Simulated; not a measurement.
W$_{3}$N$_{4}$: strain energy, fitted

W$_{3}$N$_{4}$, Pm-3m, a = 4.216 Å. The structure is a COD entry; whether it is the stable form wasn't checked. The program: PBE, PAW, 420 eV, Γ-centred 8×8×8 mesh on 7 atoms, Gaussian smearing 0.10 eV; no spin polarisation. Series: biaxial strain in the a-b plane, c and atoms relaxed; x is the strain in per cent. y is the free energy over the unstrained cell, V0 = 10.706 Å³/atom.

| x (%) | y (meV/atom) |
| --- | --- |
| -2.0 | ? |
| -1.0 | 5.00 |
| 0.0 | 0.00 |
| 1.0 | 4.63 |
| 2.0 | 18.20 |

Q: Fit y = c2 x² + c3 x³ to the other rows, turn c2 into a modulus, and predict the missing energy.

A: Least squares on the rows shown. y = 4.8355 x² − 0.14402 x³. In eV per unit strain² c2 is 48.35; M is the biaxial modulus (E = M V0 ε²): 48.35 × 160.2 / (10.706) = 724 GPa. At x = -2.0 the fit asked for gives 20.49 meV/atom. The run gave 21.10 meV/atom, so the fit is 0.61 meV/atom too low, 2.9 % of the span of the series, against an rms of 0.04 meV/atom on the fitted rows. The row lies outside the fitted range. With a term in x⁴ added, a fit to the same known rows (none to spare) predicts 21.16 meV/atom, so most of the miss is curvature that the known rows already hold.

Spin–orbit coupling is left out, which can shift energies with elements as heavy as these.

Wall-clock times with 7 atoms in the input, where recorded: PBE single point, 2.7 s; PBE cell relaxation (4 runs), 32 to 50 s each. They ran on 2 threads of Intel Xeon Platinum 8259CL (Skylake/Cascade Lake). This isn't a like-for-like benchmark. The hosts were shared, and the program was a development build.
